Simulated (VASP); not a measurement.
# AgI (P1) in VASP: convergence with ENCUT

Aim: find how far ENCUT must go before the results for AgI settle, at PBEsol. This setting moves, with any that are tied to it; all else stays.

Everything below comes from runs of VASP 6.6.1. Logs are shortened: lines on timing, memory, paths and dates and some standing lists are left out, and cuts for length are marked.

### Step 1. The cell of the first run

The typed cell holds 2 atoms: a = 4.577 Å, b = 4.577 Å, c = 4.577 Å, α = 60.00°, β = 60.00°, γ = 60.00°.

The cell isn't the ideal one: atoms moved at random, drawn with an rms of 0.02 Å.

### Step 2. With ENCUT 200 eV

INCAR reads:

```
PREC     = Accurate       # precision mode
ENCUT    = 200            # plane-wave cutoff, eV
EDIFF    = 1E-6           # SCF threshold, eV
ISMEAR   = 0              # smearing method
SIGMA    = 0.02           # smearing width, eV
LREAL    = F              # projectors in reciprocal space
LASPH    = T              # aspherical terms in the spheres
NELM     = 100            # most SCF steps
ALGO     = Normal         # electronic algorithm
ISIF     = 2              # what is computed and relaxed
LWAVE    = F              # write WAVECAR
LCHARG   = F              # write CHGCAR
GGA      = PS             # functional
```

KPOINTS reads:

```
regular mesh
0
Gamma
  5 5 5
```

POSCAR reads:

```
AgI
1.0
    0.0000000000      3.2365000000      3.2365000000
    3.2365000000      0.0000000000      3.2365000000
    3.2365000000      3.2365000000      0.0000000000
I Ag
1 1
Direct
    0.7504400000      0.7502170000      0.7501070000
    0.0001360000     -0.0046270000      0.0012770000
```

Potentials or basis: VASP PAW PBE potentials, release 64 (I, Ag).

Launch:

```console
> cat potpaw_PBE.64/I/POTCAR potpaw_PBE.64/Ag/POTCAR > POTCAR
> mpirun -np 1 vasp_std > vasp.out
```

OUTCAR:

```text
PREC = Accurate
   ENCUT = 200
   EDIFF = 1E-6
   ISMEAR = 0
   LREAL = F
   LASPH = T
   NELM = 100
   ISIF = 2
   GGA = PS

 Found     63 irreducible k-points:

 Following reciprocal coordinates:
            Coordinates               Weight
  0.000000  0.000000  0.000000      1.000000
  0.200000  0.000000  0.000000      2.000000
  0.000000  0.200000  0.000000      2.000000
  0.000000  0.000000  0.200000      2.000000
  0.200000  0.200000  0.200000      2.000000
  0.400000  0.000000  0.000000      2.000000
   k-points           NKPTS =     63   k-points in BZ     NKDIM =     63   number of bands    NBANDS=     13
   number of dos      NEDOS =    301   number of ions     NIONS =      2
   total plane-waves  NPLWV =  13824
   dimension x,y,z NGX =    24 NGY =   24 NGZ =   24
   dimension x,y,z NGXF=    48 NGYF=   48 NGZF=   48
   ions per type =               1   1
   NGX,Y,Z   is equivalent  to a cutoff of   8.72,  8.72,  8.72 a.u.
   NGXF,Y,Z  is equivalent  to a cutoff of  17.43, 17.43, 17.43 a.u.
 SYSTEM =  unknown system
   PREC   = accura    normal or accurate (medium, high low for compatibility)
   ISTART =      0    job   : 0-new  1-cont  2-samecut
   ICHARG =      2    charge: 1-file 2-atom 10-const
   ISPIN  =      1    spin polarized calculation?
   LNONCOLLINEAR =      F non collinear calculations
   LSORBIT =      F    spin-orbit coupling
   LASPH  =      T    aspherical Exc in radial PAW
   ENCUT  =  200.0 eV  14.70 Ry    3.83 a.u.   5.28  5.28  5.28*2*pi/ulx,y,z
   NELM   =    100;   NELMIN=  2; NELMDL= -5     # of ELM steps
   EDIFF  = 0.1E-05   stopping-criterion for ELM
   LREAL  =      F    real-space projection
   EDIFFG = 0.1E-04   stopping-criterion for IOM
   NSW    =      0    number of steps for IOM
   IBRION =     -1    ionic relax: 0-MD 1-quasi-New 2-CG
   NFREE  =      0    steps in history (QN), initial steepest desc. (CG)
   ISIF   =      2    stress and relaxation
   ISYM   =      2    0-nonsym 1-usesym 2-fastsym
   POTIM  = 0.5000    time-step for ionic-motion
   TEBEG  =    0.0;   TEEND  =   0.0 temperature during run
   PSTRESS=    0.0 pullay stress
   NELECT =      18.0000    total number of electrons
   NUPDOWN=      -1.0000    fix difference up-down
   EMIN   =  10.00;   EMAX   =-10.00  energy-range for DOS
   EFERMI =   0.00;   METHOD = LEGACY
   ISMEAR =     0;   SIGMA  =   0.02  broadening in eV -4-tet -1-fermi 0-gaus
   EFERMI_NEDOS =   21; number of points for ismear=-14 and -15
   IALGO  =     38    algorithm
   IMIX   =      4    mixing-type and parameters
     AMIX     =   0.40;   BMIX     =  1.00
     AMIX_MAG =   1.60;   BMIX_MAG =  1.00
  volume/ion in A,a.u.               =      33.90       228.78
  Fermi-wavevector in a.u.,A,eV,Ry     =   1.052156  1.988286 15.062083  1.107032
  Thomas-Fermi vector in A             =   2.187227
   LORBIT       =      0    0 simple, 1 ext, 2 COOP (PROOUT), +10 PAW based schemes
   GGA     = PS    functional components
   LHFCALC =     F    Hartree Fock is set to
   AEXX    =    0.0000 exact exchange contribution
   IVDW    =     0    specifies the selected vdW correction
   LEPSILON=     F    determine dielectric tensor
   LRPA    =     F    only Hartree local field effects (RPA)
 non-spin polarized calculation
 Gauss-broadening in eV      SIGMA  =   0.02
  energy-cutoff  :      200.00
  volume of cell :       67.80
 maximum number of plane-waves:       444
 NGX is ok and might be reduce to    24
   NGX = 11   NGY = 11   NGZ = 11

 number of electron      17.9999995 magnetization

 Free energy of the ion-electron system (eV)
  ---------------------------------------------------
  ext. energy  EPLUGINS =         0.00000000
  ---------------------------------------------------
  free energy    TOTEN  =        -5.28661839 eV

  energy without entropy =       -5.28661839  energy(sigma->0) =       -5.28661839

 E-fermi :   3.2568     XC(G=0):  -8.6718

 val. band max:        3.1139480392   @ k =   0.0000   0.0000   0.0000
 cond. band min:       4.3312296281   @ k =   0.0000   0.0000   0.0000
 fundamental gap:      1.2172815889
 Fermi energy:         3.2568313301

 k-point     1 :       0.0000    0.0000    0.0000
  band No.  band energies     occupation
      1      -9.7749      2.00000
      2      -1.2609      2.00000
      3      -1.2415      2.00000
      4      -1.2123      2.00000
      5      -0.1273      2.00000
      6      -0.1271      2.00000
      7       3.0903      2.00000
      8       3.1052      2.00000
      9       3.1139      2.00000
     10       4.3312      0.00000
     11       8.7855      0.00000
     12       8.7880      0.00000
     13       8.7911      0.00000

 k-point     2 :       0.2000    0.0000    0.0000
  band No.  band energies     occupation
      1      -9.6752      2.00000
      2      -1.3011      2.00000
      3      -1.2122      2.00000
      4      -1.1775      2.00000
      5      -0.1632      2.00000
      6      -0.1613      2.00000
      7       1.7099      2.00000
      8       2.8194      2.00000
      9       2.8215      2.00000
     10       5.4287      0.00000
     11       8.5504      0.00000
     12       9.1380      0.00000
     13       9.1704      0.00000

 k-point     3 :       0.0000    0.2000    0.0000
  band No.  band energies     occupation
      1      -9.6758      2.00000
      2      -1.2766      2.00000
      3      -1.2185      2.00000
      4      -1.2030      2.00000
      5      -0.1616      2.00000
      6      -0.1605      2.00000
      7       1.7097      2.00000
      8       2.8319      2.00000
      9       2.8325      2.00000
     10       5.4206      0.00000
     11       8.5407      0.00000
     12       9.1411      0.00000
     13       9.1574      0.00000

 k-point     4 :       0.0000    0.0000    0.2000
  band No.  band energies     occupation
      1      -9.6750      2.00000
      2      -1.3084      2.00000
      3      -1.2064      2.00000
      4      -1.1736      2.00000
      5      -0.1634      2.00000
      6      -0.1619      2.00000
      7       1.7098      2.00000
      8       2.8156      2.00000
      9       2.8178      2.00000
     10       5.4311      0.00000
     11       8.5540      0.00000
     12       9.1396      0.00000
     13       9.1716      0.00000

 k-point     5 :       0.2000    0.2000    0.2000
  band No.  band energies     occupation
      1      -9.6746      2.00000
      2      -1.3213      2.00000
      3      -1.1932      2.00000
      4      -1.1691      2.00000
      5      -0.1639      2.00000
      6      -0.1630      2.00000
      7       1.7096      2.00000
      8       2.8087      2.00000
      9       2.8106      2.00000
     10       5.4355      0.00000
     11       8.5613      0.00000
     12       9.1470      0.00000
     13       9.1691      0.00000

 k-point     6 :       0.4000    0.0000    0.0000
  band No.  band energies     occupation
      1      -9.5048      2.00000
      2      -1.1973      2.00000
      3      -1.1162      2.00000
      4      -1.0940      2.00000
      5      -0.1320      2.00000
      6      -0.1246      2.00000
      7       0.2789      2.00000
      8       2.3966      2.00000
      9       2.4196      2.00000
     10       5.7772      0.00000
     11       9.2633      0.00000
     12       9.3337      0.00000
     13       9.8387      0.00000

 [... further k-points ...]
[... 5 lines left out ...]
  --------------------------------------------------------------------------------------
  -------------------------------------------------------------------------------------
  Total       -5.9019868     -5.9011610     -5.9028112      0.0666806      0.0473461     -0.0087676
  in kB     -139.4607458   -139.4412345   -139.4802277      1.5756260      1.1187622     -0.2071744
  external PRESSURE =    -139.4607360 kB  Pullay stress =       0.0000000 kB

 VOLUME and BASIS-vectors are now :
 -----------------------------------------------------------------------------
  energy-cutoff  :      200.00
  volume of cell :       67.80
      direct lattice vectors                 reciprocal lattice vectors
     0.000000000  3.236500000  3.236500000    -0.154487873  0.154487873  0.154487873
     3.236500000  0.000000000  3.236500000     0.154487873 -0.154487873  0.154487873
     3.236500000  3.236500000  0.000000000     0.154487873  0.154487873 -0.154487873

 POSITION                                       TOTAL-FORCE (eV/Angst)
 -----------------------------------------------------------------------------------
      4.85580      4.85652      4.85688        -0.024501      0.003915     -0.034629
      3.22566      0.00457      3.22196         0.024501     -0.003915      0.034629
 -----------------------------------------------------------------------------------
    total drift:                               -0.000003      0.000050      0.000043

  FREE ENERGIE OF THE ION-ELECTRON SYSTEM (eV)
  ---------------------------------------------------
  free  energy   TOTEN  =        -5.2866183871 eV

  energy  without entropy=       -5.2866183871  energy(sigma->0) =       -5.28661839
```

OSZICAR:

```text
N       E                     dE             d eps       ncg     rms          rms(c)
DAV:   1     0.427986222971E+02    0.42799E+02   -0.47535E+03  1935   0.520E+02
DAV:   2    -0.415162499123E+01   -0.46950E+02   -0.44425E+02  2021   0.140E+02
DAV:   3    -0.547874069090E+01   -0.13271E+01   -0.13245E+01  1798   0.238E+01
DAV:   4    -0.549732373945E+01   -0.18583E-01   -0.18582E-01  1983   0.280E+00
DAV:   5    -0.549777606668E+01   -0.45233E-03   -0.45233E-03  1803   0.348E-01    0.525E+00
DAV:   6    -0.528284254236E+01    0.21493E+00   -0.89704E-01  1643   0.126E+01    0.296E+00
DAV:   7    -0.528637090644E+01   -0.35284E-02   -0.65150E-02  1668   0.168E+00    0.143E+00
DAV:   8    -0.528637649077E+01   -0.55843E-05   -0.32059E-03  1838   0.635E-01    0.338E-01
DAV:   9    -0.528655955587E+01   -0.18307E-03   -0.59751E-04  1763   0.286E-01    0.398E-02
DAV:  10    -0.528658339739E+01   -0.23842E-04   -0.52539E-05  1983   0.492E-02    0.210E-02
DAV:  11    -0.528661468849E+01   -0.31291E-04   -0.26999E-05  1653   0.324E-02    0.765E-03
DAV:  12    -0.528661796772E+01   -0.32792E-05   -0.25428E-06  1935   0.101E-02    0.482E-03
DAV:  13    -0.528661838705E+01   -0.41934E-06   -0.76627E-07  1184   0.823E-03
   1 F= -.52866184E+01 E0= -.52866184E+01  d E =-.616973E-26
```

It took 13 s on 1 thread of AMD EPYC 7R13 (Zen 3), shared host; peak memory 0.11 GiB.

Results:

- Free energy: -5.2866 eV
- Largest force: 0.043 eV/Å
- Band gap on the k mesh: 1.22 eV, direct

### Step 3. With ENCUT 250 eV

Edit INCAR of step 2 so:

```diff
@@ -1,3 +1,3 @@
 PREC     = Accurate       # precision mode
-ENCUT    = 200            # plane-wave cutoff, eV
+ENCUT    = 250            # plane-wave cutoff, eV
 EDIFF    = 1E-6           # SCF threshold, eV
```

KPOINTS is that of step 2.

POSCAR is that of step 2.

Potentials or basis: VASP PAW PBE potentials, release 64 (I, Ag).

Launch:

```console
> cat potpaw_PBE.64/I/POTCAR potpaw_PBE.64/Ag/POTCAR > POTCAR
> mpirun -np 1 vasp_std > vasp.out
```

Wall time 12 s (1 thread of AMD EPYC 7R13 (Zen 3), shared host); peak memory 0.12 GiB.

What came out:

```yaml
Free_energy: -5.4510 eV
Largest_force: 0.047 eV/Å
Band_gap_on_the_k_mesh: 1.19 eV, direct
```

### Step 4. With ENCUT 300 eV

Edit INCAR of step 3 so:

```diff
@@ -1,3 +1,3 @@
 PREC     = Accurate       # precision mode
-ENCUT    = 250            # plane-wave cutoff, eV
+ENCUT    = 300            # plane-wave cutoff, eV
 EDIFF    = 1E-6           # SCF threshold, eV
```

KPOINTS is that of step 3.

POSCAR is that of step 3.

Launch:

```console
> cat potpaw_PBE.64/I/POTCAR potpaw_PBE.64/Ag/POTCAR > POTCAR
> mpirun -np 1 vasp_std > vasp.out
```

Wall time 19 s (1 thread of AMD EPYC 7R13 (Zen 3), shared host); peak memory 0.14 GiB.

What came out:

```
Free energy            : -5.4552 eV
Pressure               : -0.4 GPa
Largest force          : 0.046 eV/Å
Band gap on the k mesh : 1.18 eV, direct
```

### Step 5. With ENCUT 350 eV

Edit INCAR of step 4 so:

```diff
@@ -1,3 +1,3 @@
 PREC     = Accurate       # precision mode
-ENCUT    = 300            # plane-wave cutoff, eV
+ENCUT    = 350            # plane-wave cutoff, eV
 EDIFF    = 1E-6           # SCF threshold, eV
```

KPOINTS is that of step 4.

POSCAR is that of step 4.

Launch:

```console
> cat potpaw_PBE.64/I/POTCAR potpaw_PBE.64/Ag/POTCAR > POTCAR
> mpirun -np 1 vasp_std > vasp.out
```

It took 20 s on 1 thread of AMD EPYC 7R13 (Zen 3), shared host; peak memory 0.14 GiB.

What came out:

```yaml
Free_energy: -5.4491 eV
Pressure: -0.6 GPa
Largest_force: 0.046 eV/Å
Band_gap_on_the_k_mesh: 1.19 eV, direct
```

### Step 6. With ENCUT 400 eV

Edit INCAR of step 5 so:

```diff
@@ -1,3 +1,3 @@
 PREC     = Accurate       # precision mode
-ENCUT    = 350            # plane-wave cutoff, eV
+ENCUT    = 400            # plane-wave cutoff, eV
 EDIFF    = 1E-6           # SCF threshold, eV
```

KPOINTS is that of step 5.

POSCAR is that of step 5.

Potentials or basis: VASP PAW PBE potentials, release 64 (I, Ag).

Launch:

```console
> cat potpaw_PBE.64/I/POTCAR potpaw_PBE.64/Ag/POTCAR > POTCAR
> mpirun -np 1 vasp_std > vasp.out
```

It took 25 s on 1 thread of AMD EPYC 7R13 (Zen 3), shared host; peak memory 0.16 GiB.

What came out:

```
Free energy            : -5.4482 eV
Pressure               : -0.4 GPa
Largest force          : 0.047 eV/Å
Band gap on the k mesh : 1.19 eV, direct
```

### Step 7. With ENCUT 450 eV

Edit INCAR of step 6 so:

```diff
@@ -1,3 +1,3 @@
 PREC     = Accurate       # precision mode
-ENCUT    = 400            # plane-wave cutoff, eV
+ENCUT    = 450            # plane-wave cutoff, eV
 EDIFF    = 1E-6           # SCF threshold, eV
```

KPOINTS is that of step 6.

POSCAR is that of step 6.

Launch:

```console
> cat potpaw_PBE.64/I/POTCAR potpaw_PBE.64/Ag/POTCAR > POTCAR
> mpirun -np 1 vasp_std > vasp.out
```

Wall time 27 s (1 thread of AMD EPYC 7R13 (Zen 3), shared host); peak memory 0.17 GiB.

What came out:

- Free energy: -5.4484 eV
- Pressure: -0.3 GPa
- Largest force: 0.047 eV/Å
- Band gap on the k mesh: 1.19 eV, direct

### Step 8. With ENCUT 500 eV

Edit INCAR of step 7 so:

```diff
@@ -1,3 +1,3 @@
 PREC     = Accurate       # precision mode
-ENCUT    = 450            # plane-wave cutoff, eV
+ENCUT    = 500            # plane-wave cutoff, eV
 EDIFF    = 1E-6           # SCF threshold, eV
```

KPOINTS is that of step 7.

POSCAR is that of step 7.

Launch:

```console
> cat potpaw_PBE.64/I/POTCAR potpaw_PBE.64/Ag/POTCAR > POTCAR
> mpirun -np 1 vasp_std > vasp.out
```

It took 43 s on 1 thread of AMD EPYC 7R13 (Zen 3), shared host; peak memory 0.21 GiB.

What came out:

* Free energy: -5.4484 eV
* Pressure: -0.3 GPa
* Largest force: 0.046 eV/Å
* Band gap on the k mesh: 1.19 eV, direct

### Step 9. With ENCUT 600 eV

Edit INCAR of step 8 so:

```diff
@@ -1,3 +1,3 @@
 PREC     = Accurate       # precision mode
-ENCUT    = 500            # plane-wave cutoff, eV
+ENCUT    = 600            # plane-wave cutoff, eV
 EDIFF    = 1E-6           # SCF threshold, eV
```

KPOINTS is that of step 8.

POSCAR is that of step 8.

Potentials or basis: VASP PAW PBE potentials, release 64 (I, Ag).

Launch:

```console
> cat potpaw_PBE.64/I/POTCAR potpaw_PBE.64/Ag/POTCAR > POTCAR
> mpirun -np 1 vasp_std > vasp.out
```

It took 55 s on 1 thread of AMD EPYC 7R13 (Zen 3), shared host; peak memory 0.25 GiB.

What came out:

* Free energy: -5.4485 eV
* Pressure: -0.3 GPa
* Largest force: 0.046 eV/Å
* Band gap on the k mesh: 1.19 eV, direct

### Step 10. With ENCUT 800 eV

Edit INCAR of step 9 so:

```diff
@@ -1,3 +1,3 @@
 PREC     = Accurate       # precision mode
-ENCUT    = 600            # plane-wave cutoff, eV
+ENCUT    = 800            # plane-wave cutoff, eV
 EDIFF    = 1E-6           # SCF threshold, eV
```

KPOINTS is that of step 9.

POSCAR is that of step 9.

Launch:

```console
> cat potpaw_PBE.64/I/POTCAR potpaw_PBE.64/Ag/POTCAR > POTCAR
> mpirun -np 1 vasp_std > vasp.out
```

Run time: 69 s. Hardware: 1 thread of AMD EPYC 7R13 (Zen 3), shared host; peak memory 0.3 GiB.

Results (log left out):

| Item | Value |
| --- | --- |
| Free energy | -5.4487 eV |
| Pressure | -0.3 GPa |
| Largest force | 0.047 eV/Å |
| Band gap on the k mesh | 1.19 eV, direct |

### Step 11. Result

```csv
ENCUT,"energy less the tightest run, at zero smearing (meV/atom)",largest force (eV/Å),gap on the mesh (eV),SCF cycles,CPU time (s),peak memory (GiB)
200 eV,81.03,0.043,1.217,13,13,0.11
250 eV,-1.14,0.047,1.186,12,12,0.12
300 eV,-3.26,0.046,1.182,12,18,0.14
350 eV,-0.22,0.046,1.186,12,20,0.14
400 eV,0.24,0.047,1.189,12,24,0.16
450 eV,0.15,0.047,1.189,12,26,0.17
500 eV,0.14,0.046,1.189,12,43,0.21
600 eV,0.10,0.046,1.190,12,54,0.25
800 eV,0.00,0.047,1.190,12,69,0.3
```

Against the tightest run, the energy stays within 1 meV/atom from 350 eV on; the largest force stays within 0.005 eV/Å from 200 eV on; the gap on the mesh stays within 0.01 eV from 250 eV on. The tightest run that finished is the yardstick and may itself not be fully converged.

Caveats: the PAW data sets were made with another functional, which shifts forces and pressure a little; spin-orbit coupling is left out, which moves the levels of the heavy elements.
